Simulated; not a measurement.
# MgF2: ab initio molecular dynamics, part 2 of 2

This session takes MgF2 and sets out to follow short trajectories in a supercell.

DFT PBE, scalar-relativistic, plane waves, PAW. The steps go on from the part before.

### 6 A check of the last frame with more k-points

input.yaml

```yaml
crystal:
  lattice:
    - [0.0, -4.9117029965, 3.2054194852]
    - [-4.9117029965, 0.0, 3.2054194852]
    - [-4.9117029965, -4.9117029965, -3.2054194852]
  atoms:
    - { symbol: Mg, position: [0.3158981853, 0.4015807841, 0.6566003501] }
    - { symbol: Mg, position: [0.7156375168, 0.7062598187, 0.3227163357] }
    - { symbol: Mg, position: [0.0251330045, 0.9892149192, 0.9937165114] }
    - { symbol: Mg, position: [0.3424577102, 0.2986220802, 0.1190980465] }
    - { symbol: Mg, position: [0.6556540056, 0.6800423577, 0.8597726839] }
    - { symbol: Mg, position: [0.9140801079, 0.0622040225, 0.516908398] }
    - { symbol: F, position: [0.1486626498, 0.2524783279, 0.5327482438] }
    - { symbol: F, position: [0.6499060109, 0.5856663109, 0.0915898607] }
    - { symbol: F, position: [0.8970597195, 0.9191129044, 0.800322879] }
    - { symbol: F, position: [0.0729024301, 0.6889153853, 0.176225563] }
    - { symbol: F, position: [0.3901161186, 0.115956791, 0.9138154601] }
    - { symbol: F, position: [0.6505191275, 0.3493668377, 0.4623690709] }
    - { symbol: F, position: [0.0424119199, 0.0777870068, 0.2458168274] }
    - { symbol: F, position: [0.2485376074, 0.6167994081, 0.8694382477] }
    - { symbol: F, position: [0.7616217437, 0.7478131589, 0.5766233189] }
    - { symbol: F, position: [0.5959944543, 0.0330651029, 0.1683583953] }
    - { symbol: F, position: [0.8962797519, 0.3262002235, 0.8727475413] }
    - { symbol: F, position: [0.3638666463, 0.674135673, 0.4357609794] }
basis:
  ecutwfc: 420
kpoints:
  mp_grid: { grid: [6, 6, 4] }
hamiltonian:
  xc: pbe
scf:
  occupations: { method: fermi_dirac, width: 0.2241 }
output:
  forces: true
  stress: true
  eigenvalues: true
  populations: true
```

Command:

```
$ dft run input.yaml --threads 4 --pin off --max-ram 5120MiB --backend cpu --events-out ev --progress --plain --runs-dir out
```

Standard output:

```text
Warning: RAYON_NUM_THREADS=4 ignored (pool sized by the plan → 4); use --threads N
band count auto-derived: 94 (N_el = 144.0; filled up to band 72; 90 by the electrons, moments and atoms)
Engine: dft, x86_64-unknown-linux-gnu
Pseudopotentials: kind: paw
Pseudopotential: Mg, paw, valence charge 10, recommended cutoff 420 eV (normal), Mg.paw
Pseudopotential: F, paw, valence charge 7, recommended cutoff 420 eV (normal), F.paw
Functional definition: PBE
  parameter kappa = 0.804
  parameter beta = 0.06672455060314922
  exchange = pbe_x(kappa = kappa, mu = beta*pi^2/3)
  correlation = pbe_c(beta = beta)
Crystal: 18 atoms, lattice volume = 231.991 Å³
Basis set: ecut = 420 eV, 4557 PW (Γ), exchange–correlation on 80×80×108 points (8 copies of the dense FFT grid, shifted against one another)
Bands: 94, of which v1, the nominal top of the filled ones, is band 72 counted from 1 (71 counted from 0)
Symmetry: 1 space group operations
Space group: P1 (ITA 1), of the structure as read, at distance tolerance 6.1e-5 Å
k-points: 76 of 144 (time reversal used)
Non-local potential: Mg, projectors of the file, l = 0: 3, l = 1: 2, l = 2: 1
Non-local potential: F, projectors of the file, l = 0: 2, l = 1: 2, l = 2: 1
PAW form: soft (Blöchl's): semilocal exchange-correlation on the pseudo side does not see the compensation charge
PAW one-centre angular grid: Mg, 110 points (default); XC on 64 Gauss nodes
PAW one-centre angular grid: F, 110 points (default); XC on 64 Gauss nodes
Initial density: superposition of atomic densities (neutral atoms: chi_scale 0, normalization atom), corrected by the library's trained network
Initial wavefunctions: pseudopotential atomic-orbital guess
Functional: x = pbe(κ = 0.804, μ = 0.2195149727645171), c = pbe(β = 0.06672455060314922)
SCF iter   1: F=—  HF=-21266.781238 eV  |F-HF|=—  |Δ(HF+E_count)|=         —  Δρ=1.74e-3  dr2=8.27e-3  ethr=1.77e-3  ⟨swp⟩=6.1  Hψ=30346  notcnv=0  defer=225
preconditioner: auto → Resta (q_TF=auto, 2.520 Å⁻¹)  ε∞=2.8  [insulator: Δε(μ)=4.180 eV  Ē_g=17.843 eV  σ=0.224 eV  W_gap=1.00  n_scr=60 (ndim 8)  ℏωp=23.9 eV  f_vac=0.148  D(μ)=0.00/eV (n_scr^D=0)  ε∞_Penn≈2.8]
SCF iter   2: F=—  HF=-21266.780338 eV  |F-HF|=—  |Δ(HF+E_count)|=   9.00e-4  Δρ=9.11e-4  dr2=2.42e-3  ethr=5.74e-6  ⟨swp⟩=2.6  Hψ=11904  notcnv=0  defer=225
SCF iter   3: F=—  HF=-21266.780557 eV  |F-HF|=—  |Δ(HF+E_count)|=   2.18e-4  Δρ=4.49e-4  dr2=6.98e-4  ethr=1.68e-6  ⟨swp⟩=2.0  Hψ=9295  notcnv=0  defer=225
SCF iter   4: F=—  HF=-21266.780516 eV  |F-HF|=—  |Δ(HF+E_count)|=   4.03e-5  Δρ=1.21e-4  dr2=2.93e-5  ethr=4.84e-7  ⟨swp⟩=2.0  Hψ=9089  notcnv=0  defer=225
SCF iter   5: F=—  HF=-21266.780343 eV  |F-HF|=—  |Δ(HF+E_count)|=   1.74e-4  Δρ=5.02e-5  dr2=3.73e-6  ethr=2.04e-8  ⟨swp⟩=2.0  Hψ=11638  notcnv=0  defer=225
SCF iter   6: F=—  HF=-21266.780343 eV  |F-HF|=—  |Δ(HF+E_count)|=   4.60e-7  Δρ=2.12e-5  dr2=6.60e-7  ethr=2.59e-9  ⟨swp⟩=2.0  Hψ=9890  notcnv=0  defer=225
SCF iter   7: F=-21266.780343 eV  HF=-21266.780343 eV  |F-HF|=4.20e-8  |Δ(HF+E_count)|=   1.21e-7  Δρ=4.20e-6  dr2=4.05e-8  ethr=6.94e-11  ⟨swp⟩=10.3  Hψ=39297  notcnv=0
SCF 1 converged in 7 iterations: F = -21266.780343 eV  dr2 = 4.05e-8
SCF converged after 7 iterations
Free energy (F): -21266.780343 eV
Harris-Foulkes:  -21266.780343 eV  (|F-HF|=4.20e-8)
Internal energy: -21266.780135 eV  (E = F + TS)
E sigma→0 (E₀):  -21266.780239 eV
Entropy (-TS):   -0.000208 eV (-0.012 meV/atom)
Fermi energy:    4.603027 eV
--- Per-component energies (eV) ---
  E_band       = -2656.064995
  E_kinetic    = 2944.156370
  E_local      = -17095.536938  (includes V_loc(G=0)·N_el)
  E_nonlocal   = 1450.044545
  E_hartree    = 6234.378263
  E_xc         = -1136.829772
  E_vxc        = -1458.148453  (∫ρ·V_xc dr)
  E_paw        = -4163.370435  (= ΣΔE_a)
  E_vpaw       = -965.356291  (= ΣTr[D̂ρ^β])
  E_aug_tail   = 0.024725  (compensation charges beyond the density's cutoff)
  E_ewald      = -9499.646892
  E_smearing   = -0.000208  (= −TS)
  E_closure    = -0.000000  (closes the sum)
  Σ components = -21266.780343   (vs F -21266.780343, Δ=0.00e0)
--- Forces (eV/Å), atoms counted from 1 ---
  atom   1  Mg     0.00978432     0.86378355     0.00696701
  atom   2  Mg     0.52585385     0.64913271    -1.27756604
  atom   3  Mg    -0.47194489     0.45265340     0.42700538
  atom   4  Mg    -0.58621264     1.25162122    -0.54813482
  atom   5  Mg     1.56710409     1.34180581     2.87355521
  atom   6  Mg     0.04187844    -0.94182476     0.49461765
  atom   7  F      0.43366403    -0.13722007     0.21271769
  atom   8  F     -1.88225432    -1.76253702    -2.69905650
  atom   9  F      0.24908484     1.13101760    -0.24308845
  atom  10  F      0.42714831     0.00567416    -1.67504323
  atom  11  F      0.58642706     1.65156219     0.25238339
  atom  12  F      1.00701151    -2.25682792    -0.86797159
  atom  13  F     -0.72722619    -0.06071101     1.06509921
  atom  14  F      1.61220404    -2.02072071     0.86135125
  atom  15  F     -0.41866021     0.49340852     0.40411174
  atom  16  F     -0.03132566    -1.62656441     0.20911648
  atom  17  F     -0.16519308     0.15082122     0.71678467
  atom  18  F     -2.17750094     0.81483987    -0.21290993
  max |Σ_I F_I| component: 1.57e-4 eV/Å
--- Stress (GPa, compression-positive) ---
       -2.242844      -3.234610       2.132168
       -3.234609      -3.481547       3.615519
        2.132169       3.615520      -2.681635
  P = ⅓ Tr σ = -2.8020 GPa (-28.020 kbar)
--- Band table (eV; the first three rows and the last of 76) ---
  k-point 0: bands = ["-71.6516", "-70.8073", "-70.6726", "-70.5197", "-70.4193", "-70.4095", "-38.4484", "-38.4141", "-38.3597", "-37.6126", "-37.5599", "-37.5167", "-37.4579", "-37.4470", "-37.4130", "-37.3545", "-37.2613", "-37.2284", "-37.2057", "-37.1985", "-37.1885", "-37.1728", "-37.1382", "-37.1373", "-19.4108", "-19.2601", "-18.9608", "-18.9177", "-18.9017", "-18.7011", "-18.4078", "-18.3294", "-18.2709", "-18.0168", "-17.7773", "-17.2520", "-2.4229", "-2.0387", "-1.8517", "-1.6920", "-1.5455", "-1.4353", "-1.3142", "-1.1410", "-1.1170", "-1.1079", "-0.9790", "-0.9052", "-0.7182", "-0.6298", "-0.5108", "-0.4380", "-0.2501", "-0.1345", "-0.0341", "0.0205", "0.1829", "0.2188", "0.2692", "0.4181", "0.4905", "0.5265", "0.7003", "0.7419", "0.8358", "0.9539", "1.0472", "1.1886", "1.2663", "1.5887", "1.7694", "2.1565", "6.2849", "9.3796", "9.7309", "10.8911", "11.2590", "11.3949", "11.8627", "12.1795", "12.5719", "12.7232", "13.0718", "13.4604", "13.5937", "13.9150", "14.3425", "14.6928", "15.0665", "15.5704", "15.8177", "16.0533", "16.1446", "16.5809"]
  k-point 1: bands = ["-71.6516", "-70.8073", "-70.6726", "-70.5197", "-70.4193", "-70.4095", "-38.4484", "-38.4141", "-38.3597", "-37.6126", "-37.5599", "-37.5167", "-37.4579", "-37.4470", "-37.4130", "-37.3545", "-37.2613", "-37.2283", "-37.2057", "-37.1986", "-37.1885", "-37.1728", "-37.1383", "-37.1373", "-19.3932", "-19.2751", "-18.9755", "-18.9194", "-18.8929", "-18.7007", "-18.4015", "-18.3273", "-18.2762", "-18.0167", "-17.7761", "-17.2518", "-2.3819", "-2.1133", "-1.8527", "-1.7054", "-1.5452", "-1.4028", "-1.3285", "-1.2078", "-1.1054", "-1.0510", "-1.0126", "-0.8120", "-0.7413", "-0.5601", "-0.5033", "-0.4441", "-0.2448", "-0.1324", "-0.0553", "0.0497", "0.1697", "0.2028", "0.2642", "0.3713", "0.5054", "0.5477", "0.6410", "0.7324", "0.8561", "0.9656", "1.0601", "1.1797", "1.2335", "1.5850", "1.7426", "2.1574", "6.5824", "8.5345", "10.4011", "10.8821", "11.2034", "11.3593", "11.9994", "12.0975", "12.5669", "12.7942", "13.1853", "13.2709", "13.6154", "13.8817", "14.4624", "14.6985", "15.0266", "15.3966", "15.5858", "15.7842", "16.3239", "16.5509"]
  k-point 2: bands = ["-71.6516", "-70.8073", "-70.6726", "-70.5197", "-70.4193", "-70.4095", "-38.4484", "-38.4141", "-38.3597", "-37.6126", "-37.5599", "-37.5167", "-37.4579", "-37.4470", "-37.4129", "-37.3545", "-37.2612", "-37.2283", "-37.2057", "-37.1986", "-37.1885", "-37.1728", "-37.1383", "-37.1372", "-19.3679", "-19.2978", "-18.9878", "-18.9202", "-18.8873", "-18.7002", "-18.3952", "-18.3241", "-18.2826", "-18.0165", "-17.7750", "-17.2515", "-2.3251", "-2.1664", "-1.8885", "-1.7557", "-1.5172", "-1.4160", "-1.3412", "-1.1801", "-1.1021", "-1.0204", "-0.9853", "-0.8058", "-0.6724", "-0.6081", "-0.4841", "-0.3951", "-0.2584", "-0.1192", "-0.0631", "0.0623", "0.1162", "0.2207", "0.2493", "0.3085", "0.5364", "0.5728", "0.6057", "0.7177", "0.8833", "0.9481", "1.0709", "1.1729", "1.2020", "1.5680", "1.7344", "2.1584", "7.0933", "7.8109", "10.6232", "11.0602", "11.2020", "11.2746", "11.8973", "12.2432", "12.4402", "12.7903", "13.2152", "13.4041", "13.7189", "13.8135", "14.5048", "14.6576", "14.7921", "15.0674", "15.6593", "15.8505", "16.2826", "16.6763"]
  k-point 75: bands = ["-71.6516", "-70.8073", "-70.6726", "-70.5197", "-70.4193", "-70.4095", "-38.4484", "-38.4141", "-38.3597", "-37.6126", "-37.5599", "-37.5167", "-37.4579", "-37.4470", "-37.4129", "-37.3545", "-37.2612", "-37.2283", "-37.2057", "-37.1984", "-37.1888", "-37.1727", "-37.1386", "-37.1369", "-19.3485", "-19.2438", "-18.9849", "-18.9555", "-18.8996", "-18.6852", "-18.4029", "-18.3712", "-18.3043", "-17.9905", "-17.7813", "-17.2517", "-2.1726", "-1.9833", "-1.7890", "-1.6189", "-1.4202", "-1.3460", "-1.2541", "-1.1543", "-1.1110", "-0.9609", "-0.9036", "-0.8074", "-0.6819", "-0.6114", "-0.5341", "-0.4478", "-0.3904", "-0.2740", "-0.1268", "-0.0874", "-0.0306", "0.0911", "0.1932", "0.2494", "0.4686", "0.5073", "0.6003", "0.6609", "0.7580", "0.9556", "1.0512", "1.1256", "1.1799", "1.5674", "1.7184", "2.1578", "8.2983", "8.7637", "9.7514", "10.2430", "10.6301", "10.9075", "11.2459", "11.4136", "12.5153", "12.9460", "13.4582", "13.7731", "14.0099", "14.9356", "15.0185", "15.1291", "15.3328", "15.5003", "15.9658", "16.3573", "16.3795", "16.5863"]
--- Löwdin populations: 18 sites ---
  site symbol       q [e]
     0     Mg      8.3518
     1     Mg      8.3410
     2     Mg      8.3464
     3     Mg      8.3398
     4     Mg      8.3446
     5     Mg      8.3450
     6      F      7.7805
     7      F      7.7839
     8      F      7.7680
     9      F      7.7648
    10      F      7.7569
    11      F      7.7670
    12      F      7.7688
    13      F      7.7402
    14      F      7.7708
    15      F      7.7793
    16      F      7.7741
    17      F      7.7812
  spilling = 0.004833 (of n_electrons = 144.000000)
```

Run time: 34 s. Hardware: 4 threads of an x86-64 CPU, shared host.

The SCF converged, but the job hit its time limit in the analysis after it, so its record is incomplete and it isn't used below.

### 7 Outcome

What follows sums up all 2 parts.

| quantity | value |
| --- | --- |
| mean temperature, second half (2600 K run) | 2018 K, spread 286 K |
| mean pressure, second half (2600 K run) | 0.9 GPa |
| mean potential energy above the perfect cell (2600 K run) | 290 meV/atom |
| mean volume, second half (2600 K run) | 12.38 Å³/atom |
| mean square move, first to last frame (2600 K run) | F 0.41, Mg 0.17 Å² |

**Reading.** Over the second half of the 2600 K run the temperature averages 2018 K, with a standard deviation of 286 K. Runs this short are not equilibrated, so the means are rough.
